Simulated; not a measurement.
RbCaH3 (started from an entry of an open crystallographic database) with hydrogen sites as listed at its r2SCAN geometry, run in a PAW code at 4 levels of theory. (Simulation; spin polarisation is off.)

The r2SCAN input:
```yaml
crystal:
  lattice:
    - [4.5165176122, 0.0, 0.0]
    - [0.0, 4.5165176122, 0.0]
    - [0.0, 0.0, 4.5165176122]
  atoms:
    - { symbol: Rb, position: [0.0, 0.0, 0.0] }
    - { symbol: Ca, position: [0.5, 0.5, 0.5] }
    - { symbol: H, position: [0.0, 0.5, 0.5] }
    - { symbol: H, position: [0.5, 0.0, 0.5] }
    - { symbol: H, position: [0.5, 0.5, 0.0] }
kpoints:
  mp_grid: { grid: [6, 6, 6] }
  band_path:
    path: [[0.0, 0.0, 0.0], [0.0, 0.5, 0.0], [0.5, 0.5, 0.0], [0.5, 0.5, 0.5]]
    npoints: 1
hamiltonian:
  xc: r2scan
scf:
  occupations: { method: fixed }
  n_extra_bands: 5
output:
  forces: true
  stress: true
  eigenvalues: true
```

Main results, then, where recorded, the levels near the gap in eV from the Fermi energy (columns number the bands from 0), one row a point of the path (Γ, X, M, R):
```
Crystal: 5 atoms, lattice volume = 92.132 Å³
Symmetry: 48 space group operations
Space group: Pm-3m (ITA 221)
```
```
Basis set: ecut = 500 eV, 2325 PW (Γ)
k-points: 20 of 216
SCF 1 converged in 6 iterations: F = -5149.991735 eV  dr2 = 3.30e-9
Free energy (F): -5149.991735 eV
Fermi energy:    1.830506 eV
--- Stress (GPa, compression-positive) ---
       -0.023712       0.000000       0.000000
        0.000000      -0.023712       0.000000
        0.000000       0.000000      -0.023712
  P = ⅓ Tr σ = -0.0237 GPa (-0.237 kbar)
```
```tsv
band_6	band_7	band_8	band_9	band_10	band_11	band_12	band_13
-9.619	-9.619	-2.701	-0.366	-0.366	6.899	6.899	6.899
-9.606	-9.606	-1.468	-0.638	-0.139	6.349	6.349	6.502
-9.768	-9.589	-1.118	0.000	0.000	3.770	5.719	5.719
-9.741	-9.741	-0.195	-0.195	-0.195	5.052	5.052	5.052
```

With r2SCAN the gap is 3.77 eV and direct, at M.

Question: In the first input these blocks are replaced (the band path and keys that only write files left aside):
```yaml
kpoints:
  mp_grid: { grid: [4, 4, 4] }
hamiltonian:
  xc: hse06
```
What comes out?

Answer:
```
Basis set: ecut = 420 eV, 1791 PW (Γ)
k-points: 10 of 64
SCF 1 stopped early in 2 iterations: F = -5133.748633 eV  dr2 = 1.30e-4
Exchange kernel: α = 0.2500, screened, ω = 0.2079 Å⁻¹, Wigner–Seitz truncation, v(0) = 1042.5159 eV·Å³, q-mesh 4×4×4
SCF 2 stopped early in 6 iterations: F = -5137.283760 eV  dr2 = 1.99e-7
hybrid outer 1: dexx = +6.205e-3 eV, tail = 8.80e-6 eV
SCF 3 converged in 3 iterations: F = -5137.283811 eV  dr2 = 1.23e-8
hybrid outer 2: dexx = +2.502e-7 eV, tail = 2.85e-8 eV, Δε = 6.80e-4 eV
Free energy (F): -5137.283811 eV
Fermi energy:    1.338278 eV
--- Stress (GPa, compression-positive) ---
        0.173974       0.000000       0.000000
        0.000000       0.173974       0.000000
        0.000000       0.000000       0.173974
  P = ⅓ Tr σ = 0.1740 GPa (1.740 kbar)
```
```tsv
band_6	band_7	band_8	band_9	band_10	band_11	band_12	band_13
-9.880	-9.880	-2.955	-0.333	-0.333	7.960	7.960	7.960
-9.867	-9.867	-1.596	-0.684	-0.087	7.165	7.375	7.375
-10.043	-9.849	-1.188	0.000	0.000	4.457	6.621	6.621
-10.007	-10.007	-0.205	-0.205	-0.205	5.895	5.895	5.895
```
The HSE06 gap is direct at M: 4.46 eV. The mean stress, +0.2 GPa, is small, and the program warns that its thresholds are loose for a hybrid's stress.

PBE0. Against the first input these blocks differ (the band path and keys that only write files left aside):
```yaml
kpoints:
  mp_grid: { grid: [4, 4, 4] }
hamiltonian:
  xc: pbe0
```

```
Basis set: ecut = 420 eV, 1791 PW (Γ)
k-points: 10 of 64
SCF 1 stopped early in 2 iterations: F = -5133.748577 eV  dr2 = 1.28e-4
Exchange kernel: α = 0.2500, full range, Wigner–Seitz truncation, v(0) = 11185.8830 eV·Å³, q-mesh 4×4×4
SCF 2 stopped early in 6 iterations: F = -5137.401544 eV  dr2 = 7.27e-7
hybrid outer 1: dexx = +8.715e-3 eV, tail = 1.62e-5 eV
SCF 3 converged in 4 iterations: F = -5137.401655 eV  dr2 = 3.58e-9
hybrid outer 2: dexx = +8.744e-7 eV, tail = 1.65e-8 eV, Δε = 1.43e-3 eV
Free energy (F): -5137.401655 eV
Fermi energy:    0.941161 eV
--- Stress (GPa, compression-positive) ---
        0.145293       0.000000       0.000000
        0.000000       0.145293       0.000000
        0.000000       0.000000       0.145293
  P = ⅓ Tr σ = 0.1453 GPa (1.453 kbar)
```
```tsv
band_6	band_7	band_8	band_9	band_10	band_11	band_12	band_13
-9.889	-9.889	-3.006	-0.345	-0.345	8.738	8.738	8.738
-9.875	-9.875	-1.623	-0.707	-0.089	7.908	8.150	8.150
-10.055	-9.857	-1.214	0.000	0.000	5.189	7.388	7.388
-10.018	-10.018	-0.211	-0.211	-0.211	6.649	6.649	6.649
```

With PBE0 the gap is 5.19 eV and direct, at M. The mean stress, +0.1 GPa, is small, and the program warns that its thresholds are loose for a hybrid's stress.

Question: Another run on the same cell gave
```
Basis set: ecut = 420 eV, 1791 PW (Γ)
k-points: 10 of 64
SCF 1 stopped early in 3 iterations: F = -5060.273217 eV  dr2 = 5.44e-5
SCF 2 stopped early in 6 iterations: F = -5075.362015 eV  dr2 = 3.36e-5
hybrid outer 1: dexx = +3.477e-1 eV, tail = 1.85e-3 eV
SCF 3 converged in 5 iterations: F = -5075.365588 eV  dr2 = 9.97e-9
hybrid outer 2: dexx = +9.430e-5 eV, tail = 1.09e-5 eV, Δε = 7.75e-3 eV
SCF 4 converged in 3 iterations: F = -5075.365631 eV  dr2 = 2.76e-9
hybrid outer 3: dexx = +1.360e-6 eV, tail = 1.02e-7 eV, Δε = 1.47e-3 eV, ΔF = 1.21e-29 eV/Å
SCF 5 converged in 2 iterations: F = -5075.365632 eV  dr2 = 7.86e-10
hybrid outer 4: dexx = +6.663e-9 eV, tail = 3.22e-9 eV, Δε = 9.15e-5 eV, ΔF = 2.08e-27 eV/Å
Free energy (F): -5075.365632 eV
Fermi energy:    -1.713549 eV
--- Stress (GPa, compression-positive) ---
        2.992317       0.000000       0.000000
        0.000000       2.992317       0.000000
        0.000000       0.000000       2.992317
  P = ⅓ Tr σ = 2.9923 GPa (29.923 kbar)
```
```tsv
band_6	band_7	band_8	band_9	band_10	band_11	band_12	band_13
-11.308	-11.308	-3.596	-0.273	-0.273	15.999	15.999	15.999
-11.293	-11.293	-1.948	-0.748	0.000	14.132	14.957	14.971
-11.506	-11.275	-1.385	-0.055	-0.055	11.404	14.273	14.273
-11.441	-11.441	-0.301	-0.301	-0.301	13.233	13.233	13.233
```
Which level of theory and mesh gave it?

Answer: It is Hartree-Fock, judged by the exchange loop and the size of the gap (a near hybrid could fit too), on 4×4×4; the blocks that differ from the first input, but for the band path:
```yaml
kpoints:
  mp_grid: { grid: [4, 4, 4] }
hamiltonian:
  xc: hf
```
Hartree-Fock gives an indirect gap of 11.40 eV, from X to M; the least direct gap is 11.46 eV at M. The mean pressure is +3.0 GPa (compression positive), so Hartree-Fock would enlarge the cell's volume. (The program warns that its thresholds are loose for a hybrid's stress.)

Small level splittings and stresses of the hybrids carry the error of their coarser meshes.

Totals of different functionals can't be compared.

The meshes of the hybrids are coarse, so their gaps aren't converged to the digits shown.
